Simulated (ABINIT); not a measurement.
Crystal: TiSe2.

```
CELL_PARAMETERS angstrom
3.53600 0.00000 0.00000
-1.76800 3.06227 0.00000
0.00000 0.00000 6.00400
ATOMIC_POSITIONS crystal
Se 0.66667 0.33333 0.74480
Se 0.33333 0.66667 0.25520
Ti 0.00000 0.00000 0.00000
```

Program: ABINIT 10.8.3 (patched build). Alike in all runs: no spin polarisation; cell as given; smearing fermi-dirac 0.05 eV.

Problem. Order these runs on this cell by their pressure, lowest first.
A. level WC; potentials or basis JTH PAW PBE v2.0; k mesh 9 × 9 × 5; cutoff (eV) 408; fine-grid cutoff 816.342 eV; mesh quality not flagged
B. level LDA; potentials or basis JTH PAW LDA v2.0; k mesh 4 × 4 × 2; cutoff (eV) 408; fine-grid cutoff 816.342 eV; mesh quality coarse
C. level r2SCAN; potentials or basis JTH PAW PBE v2.0; k mesh 7 × 7 × 4; cutoff (eV) 490; fine-grid cutoff 979.61 eV; mesh quality not flagged
D. level BP86; potentials or basis JTH PAW PBE v2.0; k mesh 9 × 9 × 5; cutoff (eV) 408; fine-grid cutoff 816.342 eV; mesh quality not flagged

Solution. B (-4.7 GPa), A (-2.0 GPa), C (0.2 GPa), D (2.0 GPa).

Caveats: some runs use coarse meshes; the PAW data sets were made with another functional, which shifts forces and pressure a little (some runs); this functional lacks dispersion, which binds the layers, so the pressure and a relaxed spacing across them are unreliable (some runs).

Wall-clock times with 3 atoms in the input: LDA single point, 5.8 s; BP86 band structure, 73 s; WC band structure, 80 s; r2SCAN single point, 1.7 min. They ran on one thread of Arm Neoverse V1. Launch command: `abinit run.abi > log 2>&1`. Each time covers all that its run computed. The hosts were shared with other jobs.
